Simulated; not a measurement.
Crystal: Te2Au.

```xyz
3
Lattice="3.5974 -2.2073 0.0000 3.5974 2.2073 0.0000 -0.0034 0.0000 5.0703" Properties=species:S:1:pos:R:3 pbc="T T T"
Au    0.0000    0.0000    0.0000
Te    2.2326    0.0000    3.6084
Te    4.9587    0.0000    1.4619
```

Base run:

| Quantity | Value |
| --- | --- |
| Program | unnamed code |
| Functional | r2SCAN |
| Potentials or basis | all-electron LAPW, scalar-relativistic |
| Cutoff | 268 eV (chosen from the basis error) |
| Basis error allowed | 0.002 eV/atom |
| k mesh | 7 × 7 × 5 |
| Occupations | fermi-dirac, width 0.05 eV |
| Spin | no spin polarisation |

Its results: pressure 0.1 GPa; largest force 0.128 eV/Å.

Task: The run is repeated on the same cell with these changes: functional from r2SCAN to LDA. What comes out?

Result: Pressure -4.1 GPa; largest force 0.068 eV/Å.

Wall-clock times with 3 atoms in the input: LDA band structure, 38 s; r2SCAN band structure, 48 s. They ran on 2 threads of Arm Neoverse V2. This isn't a like-for-like benchmark. The hosts were shared, so the times are rough. The program was a development build.
